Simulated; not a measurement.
All numbers below come from DFT r2SCAN, scalar-relativistic, plane waves, PAW.

Plane waves to 500 eV, a k mesh through Γ of 6×6×6 on the computed 8-atom cell and Gaussian smearing (0.02 eV); no spin polarisation.

```yaml
crystal:
  lattice:
    - [-4.13391, 3.38048, 3.30220]
    - [4.13391, -3.38048, 3.30220]
    - [4.13391, 3.38048, -3.30220]
  atoms:
    - { symbol: Cs, position: [0.26150, 0.26150, 0.00000] }
    - { symbol: Cs, position: [0.26150, 0.76150, 0.50000] }
    - { symbol: C, position: [0.82715, 0.03078, 0.29637] }
    - { symbol: C, position: [0.73441, 0.53078, 0.70363] }
    - { symbol: N, position: [0.75061, 0.12746, 0.12315] }
    - { symbol: N, position: [0.00430, 0.62746, 0.87685] }
    - { symbol: O, position: [0.68508, 0.83026, 0.35482] }
    - { symbol: O, position: [0.47544, 0.33026, 0.64518] }
```

(1) Is this geometry at equilibrium? Which atom feels the largest force?

(2) Give all forces and the stress.

## Answers

(1) It isn't. Atom 3 (C) feels (0.00, -8.31, -4.03) eV/Å, 9.236 eV/Å in size, and symmetry-related atoms feel the same size.

(2)
```tsv
atom	Fx	Fy	Fz
Cs1	0.000	0.000	-0.071
Cs2	0.000	0.000	-0.071
C3	0.000	-8.311	-4.028
C4	0.000	8.311	-4.028
N5	0.000	7.933	-2.115
N6	0.000	-7.933	-2.115
O7	0.000	0.342	6.214
O8	0.000	-0.342	6.214
```
Stress (GPa, compression positive):
```
 -0.31   0.00   0.00
  0.00 -16.60   0.00
  0.00   0.00 -16.92
```

Cost: 1 run of about 0.92 core-minutes, on Intel Xeon Platinum 8259CL (Skylake/Cascade Lake) (shared hosts).